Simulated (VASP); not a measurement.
**BaO: single point with PBE**

The system is BaO.

```
Ba O
1.0
     3.81863    0.00000    0.00000
    -1.90932    3.30703    0.00000
     0.00000    0.00000    6.65420
Ba O
2 2
Direct
  0.66201 0.31452 0.74615
  0.32108 0.64778 0.24628
  0.01036 0.01003 0.99623
  0.00046 0.01116 0.49616
```

The cell comes from a database or a generator and needn't be the stable form of this composition.

The cell isn't the ideal one: atoms moved at random, drawn with an rms of 0.05 Å.

```json
{
  "Program": "VASP 6.6.1",
  "Task": "single point",
  "Functional": "PBE",
  "Potentials or basis": "VASP PAW PBE potentials, release 64 (Ba_sv, O)",
  "Cutoff": "520 eV",
  "k mesh": "8 × 8 × 4",
  "Occupations": "fermi-dirac, width 0.05 eV",
  "Spin": "no spin polarisation"
}
```

* Pressure: 1.6 GPa
* Largest force: 0.250 eV/Å
* Band gap on the k mesh: 2.38 eV, indirect (least direct gap 2.46 eV)

Forces on the atoms (eV/Å):
```
Ba  -0.062  0.217  0.011
Ba   0.037  0.247 -0.007
O   -0.019 -0.227 -0.006
O    0.044 -0.237  0.002
```

Stress tensor (GPa, compression positive):
```
 1.62  0.01 -0.08
 0.01  1.59 -0.01
-0.08 -0.01  1.53
```

Levels at points of the mesh, in eV from the valence-band top:
```tsv
k point	band 13	band 14	band 15	band 16	band 17	band 18	band 19	band 20
(0.00, 0.00, 0.00)	-0.98	-0.88	-0.84	0.00	3.14	3.89	4.11	5.12
(0.50, 0.00, 0.00)	-1.17	-0.71	-0.31	-0.08	2.44	4.81	4.99	6.99
(0.00, 0.50, 0.00)	-1.15	-0.71	-0.27	-0.08	2.38	4.83	4.98	6.98
(0.50, 0.50, 0.00)	-1.14	-0.69	-0.31	-0.08	2.41	4.80	4.92	6.96
(0.00, 0.00, 0.50)	-1.06	-1.05	-0.86	-0.85	4.03	4.03	5.46	5.49
(0.50, 0.00, 0.50)	-1.12	-1.09	-0.81	-0.79	3.66	3.82	5.35	5.45
(0.00, 0.50, 0.50)	-1.02	-0.99	-0.91	-0.80	3.56	3.90	5.33	5.53
(0.50, 0.50, 0.50)	-1.09	-1.07	-0.81	-0.77	3.60	3.79	5.38	5.49
```

Run time: 7.6 min on 1 thread of AMD EPYC 7R43 64-Core Processor (Zen 3), with other jobs on the host, peak memory 0.31 GiB.

Caveat: spin-orbit coupling is left out, which moves the levels of the heavy elements. A k mesh can miss the band edges.
